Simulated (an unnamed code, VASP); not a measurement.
# GaSb in two plane-wave programs, part 2 of 5

Aim: how closely do two programs agree when they are given the same cell, functional and k mesh? Of the first pair: The structure shown is the end of the unnamed-code relaxation below.

VASP 6.6.1 and the unnamed code.

So far: Set-up; the unnamed code: relaxation, r2SCAN.

**3. VASP: single point, r2SCAN, cell relaxed in part, pair 1**

Level of this step: r2SCAN; plane waves and PAW (Ga_d, Sb) (VASP).

The same cell, functional, mesh and smearing now go to VASP, with its own data sets.

Lines of VASP's logs that name or quote its potential files are left out.

File INCAR:

```
SYSTEM = GaSb
PREC = Accurate
ENCUT = 550
EDIFF = 1E-06
NELM = 120
ISMEAR = 0
SIGMA = 0.02
LREAL = .FALSE.
ALGO = Normal
METAGGA = R2SCAN
LASPH = .TRUE.
NBANDS = 15
LORBIT = 11
LWAVE = .FALSE.
LCHARG = .FALSE.
ISIF = 2
ISYM = 2
GGA_COMPAT = .FALSE.
EFERMI = MIDGAP
LMIXTAU = .TRUE.
KPAR = 2
```

File POSCAR:

```
GaSb
1.0
    0.0892169499      3.0641976615      3.0641976615
    3.0641976615      0.0892169499      3.0641976615
    3.0641976615      3.0641976615      0.0892169499
Ga Sb
1 1
Direct
    0.9978816308      0.9978816308      0.9978816308
    0.7521183692      0.7521183692      0.7521183692
```

File KPOINTS:

```
Points of the shifted mesh
1728
Reciprocal
 0.0416666667  0.0416666667  0.0416666667 1
 0.0416666667  0.0416666667  0.1250000000 1
 0.0416666667  0.0416666667  0.2083333333 1
 0.0416666667  0.0416666667  0.2916666667 1
 0.0416666667  0.0416666667  0.3750000000 1
 0.0416666667  0.0416666667  0.4583333333 1
 0.0416666667  0.0416666667  0.5416666667 1
 0.0416666667  0.0416666667  0.6250000000 1
 0.0416666667  0.0416666667  0.7083333333 1
 0.0416666667  0.0416666667  0.7916666667 1
 0.0416666667  0.0416666667  0.8750000000 1
 0.0416666667  0.0416666667  0.9583333333 1
 0.0416666667  0.1250000000  0.0416666667 1
 0.0416666667  0.1250000000  0.1250000000 1
 0.0416666667  0.1250000000  0.2083333333 1
 0.0416666667  0.1250000000  0.2916666667 1
 0.0416666667  0.1250000000  0.3750000000 1
 0.0416666667  0.1250000000  0.4583333333 1
 0.0416666667  0.1250000000  0.5416666667 1
 0.0416666667  0.1250000000  0.6250000000 1
 0.0416666667  0.1250000000  0.7083333333 1
 0.0416666667  0.1250000000  0.7916666667 1
 0.0416666667  0.1250000000  0.8750000000 1
 0.0416666667  0.1250000000  0.9583333333 1
 0.0416666667  0.2083333333  0.0416666667 1
 0.0416666667  0.2083333333  0.1250000000 1
 0.0416666667  0.2083333333  0.2083333333 1
 0.0416666667  0.2083333333  0.2916666667 1
 0.0416666667  0.2083333333  0.3750000000 1
 0.0416666667  0.2083333333  0.4583333333 1
 0.0416666667  0.2083333333  0.5416666667 1
 0.0416666667  0.2083333333  0.6250000000 1
 0.0416666667  0.2083333333  0.7083333333 1
 0.0416666667  0.2083333333  0.7916666667 1
 0.0416666667  0.2083333333  0.8750000000 1
 0.0416666667  0.2083333333  0.9583333333 1
 0.0416666667  0.2916666667  0.0416666667 1
 0.0416666667  0.2916666667  0.1250000000 1
 0.0416666667  0.2916666667  0.2083333333 1
 0.0416666667  0.2916666667  0.2916666667 1
 0.0416666667  0.2916666667  0.3750000000 1
 0.0416666667  0.2916666667  0.4583333333 1
 0.0416666667  0.2916666667  0.5416666667 1
 0.0416666667  0.2916666667  0.6250000000 1
 0.0416666667  0.2916666667  0.7083333333 1
 0.0416666667  0.2916666667  0.7916666667 1
 0.0416666667  0.2916666667  0.8750000000 1
 0.0416666667  0.2916666667  0.9583333333 1
 0.0416666667  0.3750000000  0.0416666667 1
 0.0416666667  0.3750000000  0.1250000000 1
 0.0416666667  0.3750000000  0.2083333333 1
 0.0416666667  0.3750000000  0.2916666667 1
 0.0416666667  0.3750000000  0.3750000000 1
 0.0416666667  0.3750000000  0.4583333333 1
 0.0416666667  0.3750000000  0.5416666667 1
 0.0416666667  0.3750000000  0.6250000000 1
 0.0416666667  0.3750000000  0.7083333333 1
 0.0416666667  0.3750000000  0.7916666667 1
 0.0416666667  0.3750000000  0.8750000000 1
 0.0416666667  0.3750000000  0.9583333333 1
 0.0416666667  0.4583333333  0.0416666667 1
 0.0416666667  0.4583333333  0.1250000000 1
 0.0416666667  0.4583333333  0.2083333333 1
 0.0416666667  0.4583333333  0.2916666667 1
 0.0416666667  0.4583333333  0.3750000000 1
 0.0416666667  0.4583333333  0.4583333333 1
 0.0416666667  0.4583333333  0.5416666667 1
 0.0416666667  0.4583333333  0.6250000000 1
 0.0416666667  0.4583333333  0.7083333333 1
 0.0416666667  0.4583333333  0.7916666667 1
 0.0416666667  0.4583333333  0.8750000000 1
 0.0416666667  0.4583333333  0.9583333333 1
 0.0416666667  0.5416666667  0.0416666667 1
 0.0416666667  0.5416666667  0.1250000000 1
 0.0416666667  0.5416666667  0.2083333333 1
 0.0416666667  0.5416666667  0.2916666667 1
 0.0416666667  0.5416666667  0.3750000000 1
 0.0416666667  0.5416666667  0.4583333333 1
 0.0416666667  0.5416666667  0.5416666667 1
 0.0416666667  0.5416666667  0.6250000000 1
 0.0416666667  0.5416666667  0.7083333333 1
 0.0416666667  0.5416666667  0.7916666667 1
 0.0416666667  0.5416666667  0.8750000000 1
 0.0416666667  0.5416666667  0.9583333333 1
 0.0416666667  0.6250000000  0.0416666667 1
 0.0416666667  0.6250000000  0.1250000000 1
 0.0416666667  0.6250000000  0.2083333333 1
 0.0416666667  0.6250000000  0.2916666667 1
 0.0416666667  0.6250000000  0.3750000000 1
 0.0416666667  0.6250000000  0.4583333333 1
 0.0416666667  0.6250000000  0.5416666667 1
 0.0416666667  0.6250000000  0.6250000000 1
 0.0416666667  0.6250000000  0.7083333333 1
 0.0416666667  0.6250000000  0.7916666667 1
 0.0416666667  0.6250000000  0.8750000000 1
 0.0416666667  0.6250000000  0.9583333333 1
 0.0416666667  0.7083333333  0.0416666667 1
 0.0416666667  0.7083333333  0.1250000000 1
 0.0416666667  0.7083333333  0.2083333333 1
 0.0416666667  0.7083333333  0.2916666667 1
 0.0416666667  0.7083333333  0.3750000000 1
 0.0416666667  0.7083333333  0.4583333333 1
 0.0416666667  0.7083333333  0.5416666667 1
 0.0416666667  0.7083333333  0.6250000000 1
 0.0416666667  0.7083333333  0.7083333333 1
 0.0416666667  0.7083333333  0.7916666667 1
 0.0416666667  0.7083333333  0.8750000000 1
 0.0416666667  0.7083333333  0.9583333333 1
 0.0416666667  0.7916666667  0.0416666667 1
 0.0416666667  0.7916666667  0.1250000000 1
 0.0416666667  0.7916666667  0.2083333333 1
 0.0416666667  0.7916666667  0.2916666667 1
[... 1390 lines left out ...]
 0.8750000000  0.4583333333  0.1250000000 1
 0.8750000000  0.4583333333  0.2083333333 1
 0.8750000000  0.4583333333  0.2916666667 1
 0.8750000000  0.4583333333  0.3750000000 1
 0.8750000000  0.4583333333  0.4583333333 1
 0.8750000000  0.4583333333  0.5416666667 1
 0.8750000000  0.4583333333  0.6250000000 1
 0.8750000000  0.4583333333  0.7083333333 1
 0.8750000000  0.4583333333  0.7916666667 1
 0.8750000000  0.4583333333  0.8750000000 1
 0.8750000000  0.4583333333  0.9583333333 1
 0.8750000000  0.5416666667  0.0416666667 1
 0.8750000000  0.5416666667  0.1250000000 1
 0.8750000000  0.5416666667  0.2083333333 1
 0.8750000000  0.5416666667  0.2916666667 1
 0.8750000000  0.5416666667  0.3750000000 1
 0.8750000000  0.5416666667  0.4583333333 1
 0.8750000000  0.5416666667  0.5416666667 1
 0.8750000000  0.5416666667  0.6250000000 1
 0.8750000000  0.5416666667  0.7083333333 1
 0.8750000000  0.5416666667  0.7916666667 1
 0.8750000000  0.5416666667  0.8750000000 1
 0.8750000000  0.5416666667  0.9583333333 1
 0.8750000000  0.6250000000  0.0416666667 1
 0.8750000000  0.6250000000  0.1250000000 1
 0.8750000000  0.6250000000  0.2083333333 1
 0.8750000000  0.6250000000  0.2916666667 1
 0.8750000000  0.6250000000  0.3750000000 1
 0.8750000000  0.6250000000  0.4583333333 1
 0.8750000000  0.6250000000  0.5416666667 1
 0.8750000000  0.6250000000  0.6250000000 1
 0.8750000000  0.6250000000  0.7083333333 1
 0.8750000000  0.6250000000  0.7916666667 1
 0.8750000000  0.6250000000  0.8750000000 1
 0.8750000000  0.6250000000  0.9583333333 1
 0.8750000000  0.7083333333  0.0416666667 1
 0.8750000000  0.7083333333  0.1250000000 1
 0.8750000000  0.7083333333  0.2083333333 1
 0.8750000000  0.7083333333  0.2916666667 1
 0.8750000000  0.7083333333  0.3750000000 1
 0.8750000000  0.7083333333  0.4583333333 1
 0.8750000000  0.7083333333  0.5416666667 1
 0.8750000000  0.7083333333  0.6250000000 1
 0.8750000000  0.7083333333  0.7083333333 1
 0.8750000000  0.7083333333  0.7916666667 1
 0.8750000000  0.7083333333  0.8750000000 1
 0.8750000000  0.7083333333  0.9583333333 1
 0.8750000000  0.7916666667  0.0416666667 1
 0.8750000000  0.7916666667  0.1250000000 1
 0.8750000000  0.7916666667  0.2083333333 1
 0.8750000000  0.7916666667  0.2916666667 1
 0.8750000000  0.7916666667  0.3750000000 1
 0.8750000000  0.7916666667  0.4583333333 1
 0.8750000000  0.7916666667  0.5416666667 1
 0.8750000000  0.7916666667  0.6250000000 1
 0.8750000000  0.7916666667  0.7083333333 1
 0.8750000000  0.7916666667  0.7916666667 1
 0.8750000000  0.7916666667  0.8750000000 1
 0.8750000000  0.7916666667  0.9583333333 1
 0.8750000000  0.8750000000  0.0416666667 1
 0.8750000000  0.8750000000  0.1250000000 1
 0.8750000000  0.8750000000  0.2083333333 1
 0.8750000000  0.8750000000  0.2916666667 1
 0.8750000000  0.8750000000  0.3750000000 1
 0.8750000000  0.8750000000  0.4583333333 1
 0.8750000000  0.8750000000  0.5416666667 1
 0.8750000000  0.8750000000  0.6250000000 1
 0.8750000000  0.8750000000  0.7083333333 1
 0.8750000000  0.8750000000  0.7916666667 1
 0.8750000000  0.8750000000  0.8750000000 1
 0.8750000000  0.8750000000  0.9583333333 1
 0.8750000000  0.9583333333  0.0416666667 1
 0.8750000000  0.9583333333  0.1250000000 1
 0.8750000000  0.9583333333  0.2083333333 1
 0.8750000000  0.9583333333  0.2916666667 1
 0.8750000000  0.9583333333  0.3750000000 1
 0.8750000000  0.9583333333  0.4583333333 1
 0.8750000000  0.9583333333  0.5416666667 1
 0.8750000000  0.9583333333  0.6250000000 1
 0.8750000000  0.9583333333  0.7083333333 1
 0.8750000000  0.9583333333  0.7916666667 1
 0.8750000000  0.9583333333  0.8750000000 1
 0.8750000000  0.9583333333  0.9583333333 1
 0.9583333333  0.0416666667  0.0416666667 1
 0.9583333333  0.0416666667  0.1250000000 1
 0.9583333333  0.0416666667  0.2083333333 1
 0.9583333333  0.0416666667  0.2916666667 1
 0.9583333333  0.0416666667  0.3750000000 1
 0.9583333333  0.0416666667  0.4583333333 1
 0.9583333333  0.0416666667  0.5416666667 1
 0.9583333333  0.0416666667  0.6250000000 1
 0.9583333333  0.0416666667  0.7083333333 1
 0.9583333333  0.0416666667  0.7916666667 1
 0.9583333333  0.0416666667  0.8750000000 1
 0.9583333333  0.0416666667  0.9583333333 1
 0.9583333333  0.1250000000  0.0416666667 1
 0.9583333333  0.1250000000  0.1250000000 1
 0.9583333333  0.1250000000  0.2083333333 1
 0.9583333333  0.1250000000  0.2916666667 1
 0.9583333333  0.1250000000  0.3750000000 1
 0.9583333333  0.1250000000  0.4583333333 1
 0.9583333333  0.1250000000  0.5416666667 1
 0.9583333333  0.1250000000  0.6250000000 1
 0.9583333333  0.1250000000  0.7083333333 1
 0.9583333333  0.1250000000  0.7916666667 1
 0.9583333333  0.1250000000  0.8750000000 1
 0.9583333333  0.1250000000  0.9583333333 1
 0.9583333333  0.2083333333  0.0416666667 1
 0.9583333333  0.2083333333  0.1250000000 1
 0.9583333333  0.2083333333  0.2083333333 1
 0.9583333333  0.2083333333  0.2916666667 1
 0.9583333333  0.2083333333  0.3750000000 1
 0.9583333333  0.2083333333  0.4583333333 1
 0.9583333333  0.2083333333  0.5416666667 1
 0.9583333333  0.2083333333  0.6250000000 1
 0.9583333333  0.2083333333  0.7083333333 1
 0.9583333333  0.2083333333  0.7916666667 1
 0.9583333333  0.2083333333  0.8750000000 1
 0.9583333333  0.2083333333  0.9583333333 1
 0.9583333333  0.2916666667  0.0416666667 1
 0.9583333333  0.2916666667  0.1250000000 1
 0.9583333333  0.2916666667  0.2083333333 1
 0.9583333333  0.2916666667  0.2916666667 1
 0.9583333333  0.2916666667  0.3750000000 1
 0.9583333333  0.2916666667  0.4583333333 1
 0.9583333333  0.2916666667  0.5416666667 1
 0.9583333333  0.2916666667  0.6250000000 1
 0.9583333333  0.2916666667  0.7083333333 1
 0.9583333333  0.2916666667  0.7916666667 1
 0.9583333333  0.2916666667  0.8750000000 1
 0.9583333333  0.2916666667  0.9583333333 1
 0.9583333333  0.3750000000  0.0416666667 1
 0.9583333333  0.3750000000  0.1250000000 1
 0.9583333333  0.3750000000  0.2083333333 1
 0.9583333333  0.3750000000  0.2916666667 1
 0.9583333333  0.3750000000  0.3750000000 1
 0.9583333333  0.3750000000  0.4583333333 1
 0.9583333333  0.3750000000  0.5416666667 1
 0.9583333333  0.3750000000  0.6250000000 1
 0.9583333333  0.3750000000  0.7083333333 1
 0.9583333333  0.3750000000  0.7916666667 1
 0.9583333333  0.3750000000  0.8750000000 1
 0.9583333333  0.3750000000  0.9583333333 1
 0.9583333333  0.4583333333  0.0416666667 1
 0.9583333333  0.4583333333  0.1250000000 1
 0.9583333333  0.4583333333  0.2083333333 1
 0.9583333333  0.4583333333  0.2916666667 1
 0.9583333333  0.4583333333  0.3750000000 1
 0.9583333333  0.4583333333  0.4583333333 1
 0.9583333333  0.4583333333  0.5416666667 1
 0.9583333333  0.4583333333  0.6250000000 1
 0.9583333333  0.4583333333  0.7083333333 1
 0.9583333333  0.4583333333  0.7916666667 1
 0.9583333333  0.4583333333  0.8750000000 1
 0.9583333333  0.4583333333  0.9583333333 1
 0.9583333333  0.5416666667  0.0416666667 1
 0.9583333333  0.5416666667  0.1250000000 1
 0.9583333333  0.5416666667  0.2083333333 1
 0.9583333333  0.5416666667  0.2916666667 1
 0.9583333333  0.5416666667  0.3750000000 1
 0.9583333333  0.5416666667  0.4583333333 1
 0.9583333333  0.5416666667  0.5416666667 1
 0.9583333333  0.5416666667  0.6250000000 1
 0.9583333333  0.5416666667  0.7083333333 1
 0.9583333333  0.5416666667  0.7916666667 1
 0.9583333333  0.5416666667  0.8750000000 1
 0.9583333333  0.5416666667  0.9583333333 1
 0.9583333333  0.6250000000  0.0416666667 1
 0.9583333333  0.6250000000  0.1250000000 1
 0.9583333333  0.6250000000  0.2083333333 1
 0.9583333333  0.6250000000  0.2916666667 1
 0.9583333333  0.6250000000  0.3750000000 1
 0.9583333333  0.6250000000  0.4583333333 1
 0.9583333333  0.6250000000  0.5416666667 1
 0.9583333333  0.6250000000  0.6250000000 1
 0.9583333333  0.6250000000  0.7083333333 1
 0.9583333333  0.6250000000  0.7916666667 1
 0.9583333333  0.6250000000  0.8750000000 1
 0.9583333333  0.6250000000  0.9583333333 1
 0.9583333333  0.7083333333  0.0416666667 1
 0.9583333333  0.7083333333  0.1250000000 1
 0.9583333333  0.7083333333  0.2083333333 1
 0.9583333333  0.7083333333  0.2916666667 1
 0.9583333333  0.7083333333  0.3750000000 1
 0.9583333333  0.7083333333  0.4583333333 1
 0.9583333333  0.7083333333  0.5416666667 1
 0.9583333333  0.7083333333  0.6250000000 1
 0.9583333333  0.7083333333  0.7083333333 1
 0.9583333333  0.7083333333  0.7916666667 1
 0.9583333333  0.7083333333  0.8750000000 1
 0.9583333333  0.7083333333  0.9583333333 1
 0.9583333333  0.7916666667  0.0416666667 1
 0.9583333333  0.7916666667  0.1250000000 1
 0.9583333333  0.7916666667  0.2083333333 1
 0.9583333333  0.7916666667  0.2916666667 1
 0.9583333333  0.7916666667  0.3750000000 1
 0.9583333333  0.7916666667  0.4583333333 1
 0.9583333333  0.7916666667  0.5416666667 1
 0.9583333333  0.7916666667  0.6250000000 1
 0.9583333333  0.7916666667  0.7083333333 1
 0.9583333333  0.7916666667  0.7916666667 1
 0.9583333333  0.7916666667  0.8750000000 1
 0.9583333333  0.7916666667  0.9583333333 1
 0.9583333333  0.8750000000  0.0416666667 1
 0.9583333333  0.8750000000  0.1250000000 1
 0.9583333333  0.8750000000  0.2083333333 1
 0.9583333333  0.8750000000  0.2916666667 1
 0.9583333333  0.8750000000  0.3750000000 1
 0.9583333333  0.8750000000  0.4583333333 1
 0.9583333333  0.8750000000  0.5416666667 1
 0.9583333333  0.8750000000  0.6250000000 1
 0.9583333333  0.8750000000  0.7083333333 1
 0.9583333333  0.8750000000  0.7916666667 1
 0.9583333333  0.8750000000  0.8750000000 1
 0.9583333333  0.8750000000  0.9583333333 1
 0.9583333333  0.9583333333  0.0416666667 1
 0.9583333333  0.9583333333  0.1250000000 1
 0.9583333333  0.9583333333  0.2083333333 1
 0.9583333333  0.9583333333  0.2916666667 1
 0.9583333333  0.9583333333  0.3750000000 1
 0.9583333333  0.9583333333  0.4583333333 1
 0.9583333333  0.9583333333  0.5416666667 1
 0.9583333333  0.9583333333  0.6250000000 1
 0.9583333333  0.9583333333  0.7083333333 1
 0.9583333333  0.9583333333  0.7916666667 1
 0.9583333333  0.9583333333  0.8750000000 1
 0.9583333333  0.9583333333  0.9583333333 1
```

Potentials, in the order of the species: Ga_d and Sb (PBE family, release 64).

Launch:

```console
> mpirun -np 2 vasp_std
```

Output:

```text
[banner, memory and clock lines left out]
running    2 mpi-ranks, on    1 nodes
 distrk:  each k-point on    1 cores,    2 groups
 distr:  one band on    1 cores,    1 groups

 POSCAR found type information on POSCAR GaSb
 POSCAR found :  2 types and       2 ions
|                                                                             |
|               ----> ADVICE to this user running VASP <----                  |
|                                                                             |
|     You enforced a specific xc type in the INCAR file but a different       |
|     [... a line on the potential file left out ...]
|     I HOPE YOU KNOW WHAT YOU ARE DOING!                                     |
|                                                                             |

 LDA part: xc-table for (None), standard interpolation
 POSCAR, INCAR and KPOINTS ok, starting setup
 FFT: planning ... GRIDC
 FFT: planning ... GRID_SOFT
 FFT: planning ... GRID
 WAVECAR not read
 entering main loop
       N       E                     dE             d eps       ncg     rms          rms(c)
DAV:   1     0.546805210724E+02    0.54681E+02   -0.92154E+03 52352   0.160E+03
DAV:   2    -0.326433630032E+02   -0.87324E+02   -0.84145E+02 60121   0.329E+02
DAV:   3    -0.392566888147E+02   -0.66133E+01   -0.65876E+01 62018   0.720E+01
DAV:   4    -0.393727505607E+02   -0.11606E+00   -0.11604E+00 63418   0.107E+01
DAV:   5    -0.393753622287E+02   -0.26117E-02   -0.26116E-02 66393   0.142E+00    0.304E+00
DAV:   6    -0.375317495948E+02    0.18436E+01   -0.38784E-01 55879   0.101E+01    0.210E+00
DAV:   7    -0.375994233505E+02   -0.67674E-01   -0.37151E-01 57342   0.731E+00    0.647E-01
DAV:   8    -0.375436362379E+02    0.55787E-01   -0.24555E-01 52162   0.511E+00    0.201E-01
DAV:   9    -0.375580638424E+02   -0.14428E-01   -0.13438E-02 62739   0.995E-01    0.248E-01
DAV:  10    -0.375586794696E+02   -0.61563E-03   -0.28775E-03 56194   0.572E-01    0.496E-01
DAV:  11    -0.375618736848E+02   -0.31942E-02   -0.14258E-02 54633   0.102E+00    0.500E-02
DAV:  12    -0.375606086355E+02    0.12650E-02   -0.12875E-03 65392   0.307E-01    0.558E-02
DAV:  13    -0.375615619850E+02   -0.95335E-03   -0.29806E-04 58063   0.150E-01    0.384E-02
DAV:  14    -0.375619826508E+02   -0.42067E-03   -0.52429E-04 54745   0.169E-01    0.164E-02
DAV:  15    -0.375620005983E+02   -0.17947E-04   -0.30672E-05 68409   0.603E-02    0.332E-03
DAV:  16    -0.375620293767E+02   -0.28778E-04   -0.37962E-05 53926   0.503E-02    0.188E-03
DAV:  17    -0.375620309779E+02   -0.16012E-05   -0.24521E-06 65260   0.211E-02    0.656E-04
DAV:  18    -0.375620324967E+02   -0.15188E-05   -0.48954E-07 42762   0.870E-03    0.627E-04
DAV:  19    -0.375620326622E+02   -0.16550E-06   -0.72458E-08 31303   0.337E-03
   1 F= -.37562033E+02 E0= -.37562033E+02  d E =-.468106-137
```

Hardware: 2 MPI ranks of Intel Xeon Platinum 8259CL at 2.50GHz (Skylake/Cascade Lake), shared host.

(Continued in part 3 of 5.)

[Lines on the potential files, build, host, timing and source positions are cut from VASP's logs without a mark.]

[Logs are printed without paths, hosts, clocks, repeated set-up lines and the standing remarks that a program may print on its own settings, such as how far it seeks lower states.]

[Hosts, paths, dates, database ids (printed as entryN), source tags and the programs' standing remarks are cut or masked in the printed files.]

[VASP runs that did not converge can be left out without a line of their own.]
